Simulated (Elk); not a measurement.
Be:

```
Be
1.0
    -1.25312    1.25312    1.25312
     1.25312   -1.25312    1.25312
     1.25312    1.25312   -1.25312
Be
1
Direct
  0.00000 0.00000 0.00000
```

This isn't the form of Be at room conditions, which is hcp.

| Item | Value |
| --- | --- |
| Program | Elk 11.2.3 (patched build) |
| Task | single point |
| Functional | PBE |
| Potentials or basis | APW+lo |
| rgkmax | 8 |
| k mesh | 15 × 15 × 15 |
| Occupations | fermi-dirac, width 0.05 eV |
| Spin | no spin polarisation |
| tasks | [0] |
| Muffin-tin radii | Be 1.8 bohr |
| gmaxvr | 14 |
| lmaxapw | 9 |
| lmaxo | 8 |
| nrmtscf | 1.5 |
| nempty | 8 |
| epspot | 1e-06 |
| epsengy | 1e-05 |
| maxscl | 120 |

On this cell: band gap on the k mesh none (metal or under the smearing width).

The same run follows on a disturbed copy (cell strained at random at fixed volume):

```
CELL_PARAMETERS angstrom
-1.26090 1.21568 1.26380
1.26073 -1.23085 1.27880
1.26541 1.23536 -1.27896
ATOMIC_POSITIONS crystal
Be 0.00279 0.99550 0.99282
```

Problem. What does the disturbed cell give?

Solution. The energy (extrapolated to zero smearing) moves by +3.1 meV/atom; band gap on the k mesh none (metal or under the smearing width).

Caveats: some core charge leaks from the spheres.

Time and hardware: of two timed runs behind this (PBE single point), the shorter took 2.6 s of wall time and the longer 29 s, on 4 threads of Arm Neoverse V1. Launch command: `OMP_NUM_THREADS=4 elk`. The hosts were shared, so the times are rough.
